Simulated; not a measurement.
**GaP (F-43m): how far a G0W0 gap depends on its settings**

How well converged is a G0W0 gap of the published phase of GaP (F-43m)?

Code: an electronic-structure code. G0W0, plane waves. Calculated at 0 K for a non-magnetic cell.

2 further runs of the same task are left out: 2 that didn't finish.

### Step 1. The structure to begin with

The cell was relaxed beforehand with r2SCAN.

Space group F-43m (No. 216), cubic; a = 5.451 Å in the conventional setting, 20.24 Å³ an atom. Ga has 4 P at 2.36 Å; P has 4 Ga at 2.36 Å.

Structure file:

```cif
data_structure
_symmetry_space_group_name_H-M 'F-43m'
_symmetry_Int_Tables_number 216
_cell_length_a 5.4508
_cell_length_b 5.4508
_cell_length_c 5.4508
_cell_angle_alpha 90.000
_cell_angle_beta 90.000
_cell_angle_gamma 90.000
_cell_volume 161.95
loop_
_atom_site_label
_atom_site_type_symbol
_atom_site_symmetry_multiplicity
_atom_site_Wyckoff_symbol
_atom_site_fract_x
_atom_site_fract_y
_atom_site_fract_z
_atom_site_occupancy
Ga1 Ga 4 a 0.00000 0.00000 0.00000 1
P1 P 4 d 0.25000 0.25000 0.75000 1
```

### Step 2. From PBE, 90 empty bands, 110 eV

Input file input.yaml:

```yaml
crystal:
  lattice:
    - [0.0, 2.7254102088, 2.7254102088]
    - [2.7254102088, 0.0, 2.7254102088]
    - [2.7254102088, 2.7254102088, 0.0]
  atoms:
    - { symbol: Ga, position: [0.0, 0.0, 0.0] }
    - { symbol: P, position: [0.25, 0.25, 0.25] }
kpoints:
  mp_grid: { grid: [4, 4, 4] }
hamiltonian:
  xc: pbe
scf:
  occupations: { method: fixed }
gw:
  n_empty_bands: 90
  ecut_chi: 110
  qp_bands: [v1, c1]
  qp_kpoints: band_edges
  screening: { model: godby_needs }
```

On the command line:

```
$ dft run input.yaml --threads 4 --pin off --max-ram 3686MiB --backend cpu --events-out ev --progress --plain --runs-dir out
```

The log of the run, cut to the lines that bear on the results:

```text
Warning: RAYON_NUM_THREADS=4 ignored (pool sized by the plan → 4); use --threads N
[...]
Pseudopotentials: kind: paw
Pseudopotential: Ga, paw, valence charge 13, recommended cutoff 420 eV (normal), Ga.paw
Pseudopotential: P, paw, valence charge 5, recommended cutoff 420 eV (normal), P.paw
Functional definition: PBE
[...]
Crystal: 2 atoms, lattice volume = 40.488 Å³
Basis set: ecut = 420 eV, 749 PW (Γ)
Bands: 13, of which v1, the nominal top of the filled ones, is band 9 counted from 1 (8 counted from 0)
Symmetry: 24 space group operations
Space group: F-43m (ITA 216), of the structure as read, at distance tolerance 3.4e-5 Å
k-points: 8 of 64 (time reversal used)
[...]
SCF iter   1: F=—  HF=-4539.409137 eV  |F-HF|=—  |Δ(HF+E_count)|=         —  Δρ=1.83e-3  dr2=8.23e-4  ethr=1.77e-3  ⟨swp⟩=5.0  Hψ=552  notcnv=0  defer=12
[...]
SCF iter   6: F=-4539.408191 eV  HF=-4539.408191 eV  |F-HF|=4.43e-9  |Δ(HF+E_count)|=   8.71e-8  Δρ=9.98e-6  dr2=1.94e-8  ethr=5.56e-10  ⟨swp⟩=6.4  Hψ=528  notcnv=0
[...]
NSCF: frozen V_eff on 8 k-points
G₀W₀ screening: q 1/8
G₀W₀ screening: q 2/8 (q-point 5)
G₀W₀ screening: q 3/8 (q-point 6)
G₀W₀ screening: q 4/8 (q-point 2)
G₀W₀ screening: q 5/8 (q-point 4)
G₀W₀ screening: q 6/8 (q-point 8)
G₀W₀ screening: q 7/8 (q-point 3)
G₀W₀ screening: q 8/8 (q-point 7)
G₀W₀ self-energy: k 1/4
G₀W₀ self-energy: k 2/4
G₀W₀ self-energy: k 3/4
G₀W₀ self-energy: k 4/4
NSCF: frozen V_eff on 1 k-points
SCF converged after 6 iterations
[...]
  bands read: the sum over 99 bands ends inside a degenerate multiplet in 2 slots, whose members it reads at an even weight; the widest, k=0: bands 99 to 101 (counted from 1) at 1/3 each
  gw.qp_kpoints: band_edges: 4 of 8 stored k-points solved, in 1 pass; an edge of the gap read off the rows below is read off those points alone
    valence top: of the k-points left out ik 5 came nearest to being solved in a further pass, in band 9 (counted from 1, as in the quasiparticle table): it holds the edge there only if its correction is more favourable than any solved in that band by at least 1.209 eV; those differ by 0.160 eV
    conduction bottom: of the k-points left out ik 3 came nearest to being solved in a further pass, in band 10 (counted from 1, as in the quasiparticle table): it holds the edge there only if its correction is more favourable than any solved in that band by at least 0.528 eV; those [...]
    ik  band        ε_KS         Σx   Σc(E_QP)       V_xc       Z   E_QP_lin       E_QP  E_QP is
     0     9      7.1294   -17.3998     1.5552   -15.3961  0.7771     6.6797     6.6808  root
     0    10      8.9472   -10.4874    -4.3279   -15.2508  0.7871     9.3839     9.3827  root
     1     9      6.4624   -16.8937     1.6960   -14.7175  0.7763     5.9807     5.9821  root
     1    10      9.2677    -8.9946    -4.2044   -13.5191  0.7911     9.5885     9.5878  root
     2     9      6.0050   -16.7855     1.8771   -14.3980  0.7745     5.4929     5.4946  root
     2    10      8.7845    -9.1514    -4.0560   -13.4938  0.7932     9.0714     9.0708  root
     6     9      4.4342   -16.1283     2.3626   -13.1575  0.7685     3.8233     3.8261  root
     6    10      8.7587    -6.7637    -3.8720   -10.5703  0.8039     8.6933     8.6932  root
```

Run time: 2.2 s. Hardware: 4 threads of Intel Xeon Platinum 8375C at 2.90GHz (Ice Lake), shared host; peak memory 0.46 GiB.

On its 4×4×4 mesh the gap goes from 1.63 eV (PBE) to 2.01 eV, a shift of +0.38 eV, with 90 empty bands and a screening cutoff of 110 eV. The renormalisation factors Z of the two edge bands lie between 0.77 and 0.80.

### Step 3. From PBE, 120 empty bands, 150 eV

input.yaml, as its differences from that of step 2:

```diff
@@ -15,6 +15,6 @@
 gw:
-  n_empty_bands: 90
-  ecut_chi: 110
+  n_empty_bands: 120
+  ecut_chi: 150
   qp_bands: [v1, c1]
   qp_kpoints: band_edges
-  screening: { model: godby_needs }
+  screening: { model: contour_deformation }
```

On the command line:

```
$ dft run input.yaml --threads 4 --pin off --max-ram 3686MiB --backend cpu --events-out ev --progress --plain --runs-dir out
```

The log of the run, cut to the lines that bear on the results:

```text
Warning: RAYON_NUM_THREADS=4 ignored (pool sized by the plan → 4); use --threads N
[...]
[... 4 set-up lines as earlier in the session ...]
[...]
Crystal: 2 atoms, lattice volume = 40.488 Å³
Basis set: ecut = 420 eV, 749 PW (Γ)
Bands: 13, of which v1, the nominal top of the filled ones, is band 9 counted from 1 (8 counted from 0)
[... 2 set-up lines as earlier in the session ...]
k-points: 8 of 64 (time reversal used)
[...]
SCF iter   1: F=—  HF=-4539.409137 eV  |F-HF|=—  |Δ(HF+E_count)|=         —  Δρ=1.83e-3  dr2=8.23e-4  ethr=1.77e-3  ⟨swp⟩=5.0  Hψ=552  notcnv=0  defer=12
[...]
    conduction bottom: of the k-points left out ik 3 came nearest to being solved in a further pass, in band 10 (counted from 1, as in the quasiparticle table): it holds the edge there only if its correction is more favourable than any solved in that band by at least 0.528 eV; those [...]
    ik  band        ε_KS         Σx   Σc(E_QP)       V_xc       Z   E_QP_lin       E_QP  E_QP is
     0     9      7.1294   -17.3998     1.4736   -15.3961  0.7645     6.5960     6.5993  root
     0    10      8.9472   -10.4874    -4.4429   -15.2508  0.7751     9.2690     9.2677  root
     1     9      6.4624   -16.8937     1.6214   -14.7175  0.7619     5.9035     5.9075  root
     1    10      9.2677    -8.9946    -4.2933   -13.5191  0.7779     9.4995     9.4989  root
     2     9      6.0050   -16.7855     1.8066   -14.3980  0.7585     5.4193     5.4241  root
     2    10      8.7845    -9.1514    -4.1398   -13.4938  0.7809     8.9875     8.9870  root
     6     9      4.4342   -16.1283     2.3365   -13.1575  0.7419     3.7917     3.8001  root
     6    10      8.7587    -6.7637    -3.8853   -10.5703  0.7915     8.6800     8.6799  root
```

It took 4 s on 4 threads of Intel Xeon Platinum 8375C at 2.90GHz (Ice Lake), shared host; peak memory 0.52 GiB.

On its 4×4×4 mesh the gap goes from 1.63 eV (PBE) to 2.08 eV, a shift of +0.45 eV, with 120 empty bands and a screening cutoff of 150 eV. The renormalisation factors Z of the two edge bands lie between 0.74 and 0.79.

### Step 4. From LDA, 2 empty bands, 80 eV

input.yaml, as its differences from that of step 3:

```diff
@@ -11,3 +11,3 @@
 hamiltonian:
-  xc: pbe
+  xc: lda
 scf:
@@ -15,4 +15,4 @@
 gw:
-  n_empty_bands: 120
-  ecut_chi: 150
+  n_empty_bands: 2
+  ecut_chi: 80
   qp_bands: [v1, c1]
```

On the command line:

```
$ dft run input.yaml --threads 4 --pin off --max-ram 3686MiB --backend cpu --events-out ev --progress --plain --runs-dir out
```

The log of the run, cut to the lines that bear on the results:

```text
Warning: RAYON_NUM_THREADS=4 ignored (pool sized by the plan → 4); use --threads N
[...]
[... 3 set-up lines as earlier in the session ...]
Functional definition: SPW92
[...]
Crystal: 2 atoms, lattice volume = 40.488 Å³
Basis set: ecut = 420 eV, 749 PW (Γ)
Bands: 13, of which v1, the nominal top of the filled ones, is band 9 counted from 1 (8 counted from 0)
[... 2 set-up lines as earlier in the session ...]
k-points: 8 of 64 (time reversal used)
[...]
SCF iter   1: F=—  HF=-4433.605541 eV  |F-HF|=—  |Δ(HF+E_count)|=         —  Δρ=4.42e-3  dr2=6.47e-3  ethr=1.77e-3  ⟨swp⟩=5.0  Hψ=551  notcnv=0  defer=12
[...]
     0     9      6.8870   -17.3624     2.7328   -15.5959  0.7973     7.8405     7.8533  root
     0    10      8.4787   -10.6187    -2.3840   -15.7328  0.8154    11.2964    11.2089  root
     1     9      6.2102   -16.8508     2.7990   -14.9268  0.7884     7.0731     7.0851  root
     1    10      8.8484    -9.0609    -2.3471   -13.9256  0.8178    11.4557    11.3660  root
     2     9      5.7503   -16.7506     2.9282   -14.6172  0.7800     6.5337     6.5451  root
     2    10      8.3601    -9.2251    -2.3121   -13.9094  0.8176    10.8080    10.7322  root
     3     9      5.1725   -16.2822     2.9604   -14.0308  0.7692     5.8710     5.8815  root
     3    10      8.8925    -7.4202    -2.2735   -11.9297  0.8239    11.2136    11.1285  root
     4     9      4.8220   -16.2645     3.0739   -13.8399  0.7601     5.4615     5.4711  root
     4    10      9.1727    -7.5426    -2.3558   -12.0870  0.8212    11.4504    11.3613  root
     6     9      4.1642   -16.0965     3.2516   -13.3948  0.7435     4.7067     4.7141  root
     6    10      8.3450    -6.8057    -2.3444   -10.9791  0.8247    10.2282    10.1739  root
```

It took 1.1 s on 4 threads of Intel Xeon Platinum 8375C at 2.90GHz (Ice Lake), shared host; peak memory 0.35 GiB.

The run ends with 2.32 eV on its mesh, which is not to be quoted. So few empty bands can't build the screening or the self-energy.

### Step 5. From LDA, 25 empty bands, 100 eV

input.yaml, as its differences from that of step 4:

```diff
@@ -15,4 +15,4 @@
 gw:
-  n_empty_bands: 2
-  ecut_chi: 80
+  n_empty_bands: 25
+  ecut_chi: 100
   qp_bands: [v1, c1]
```

On the command line:

```
$ dft run input.yaml --threads 4 --pin off --max-ram 3686MiB --backend cpu --events-out ev --progress --plain --runs-dir out
```

The log of the run, cut to the lines that bear on the results:

```text
Warning: RAYON_NUM_THREADS=4 ignored (pool sized by the plan → 4); use --threads N
[...]
[... 4 set-up lines as earlier in the session ...]
[...]
Crystal: 2 atoms, lattice volume = 40.488 Å³
Basis set: ecut = 420 eV, 749 PW (Γ)
Bands: 13, of which v1, the nominal top of the filled ones, is band 9 counted from 1 (8 counted from 0)
[... 2 set-up lines as earlier in the session ...]
k-points: 8 of 64 (time reversal used)
[...]
SCF iter   1: F=—  HF=-4433.605541 eV  |F-HF|=—  |Δ(HF+E_count)|=         —  Δρ=4.42e-3  dr2=6.47e-3  ethr=1.77e-3  ⟨swp⟩=5.0  Hψ=551  notcnv=0  defer=12
[...]
    ik  band        ε_KS         Σx   Σc(E_QP)       V_xc       Z   E_QP_lin       E_QP  E_QP is
     0     9      6.8870   -17.3624     1.8734   -15.5959  0.7646     6.9937     6.9939  root
     0    10      8.4787   -10.6187    -3.9624   -15.7328  0.7742     9.6554     9.6305  root
     1     9      6.2102   -16.8508     2.0133   -14.9268  0.7617     6.2993     6.2995  root
     1    10      8.8484    -9.0609    -3.8605   -13.9256  0.7773     9.8706     9.8526  root
     2     9      5.7503   -16.7506     2.1981   -14.6172  0.7578     5.8150     5.8150  root
     2    10      8.3601    -9.2251    -3.7161   -13.9094  0.7803     9.3435     9.3283  root
     3     9      5.1725   -16.2822     2.2853   -14.0308  0.7535     5.2064     5.2064  root
     3    10      8.8925    -7.4202    -3.7188   -11.9297  0.7834     9.6932     9.6832  root
     6     9      4.1642   -16.0965     2.6857   -13.3948  0.7414     4.1481     4.1482  root
     6    10      8.3450    -6.8057    -3.6216   -10.9791  0.7906     8.9009     8.8967  root
```

Wall time 1.4 s (4 threads of Intel Xeon Platinum 8375C at 2.90GHz (Ice Lake), shared host); peak memory 0.36 GiB.

On its 4×4×4 mesh the gap goes from 1.46 eV (LDA) to 1.90 eV, a shift of +0.44 eV, with 25 empty bands and a screening cutoff of 100 eV. The renormalisation factors Z of the two edge bands lie between 0.74 and 0.79.

### Step 6. Results

| start | potentials | frequencies | empty bands | cutoff (eV) | mesh | Kohn-Sham gap (eV) | G0W0 gap (eV) |
| --- | --- | --- | --- | --- | --- | --- | --- |
| PBE | PAW | pole | 90 | 110 | 4×4×4 | 1.63 | 2.01 |
| PBE | PAW | full | 120 | 150 | 4×4×4 | 1.63 | 2.08 |
| LDA | PAW | full | 25 | 100 | 4×4×4 | 1.46 | 1.90 |

Gaps are those on each run's own mesh. Runs that failed or were set aside have no row.

**Reading.** Over the runs in the table the G0W0 gap on the mesh spans 1.90 to 2.08 eV, and the shift from the starting levels +0.38 to +0.45 eV; where more than one setting differs between two runs, no single one explains their difference. The G0W0 figures hold for the stated bands, cutoff and mesh and aren't extrapolated.
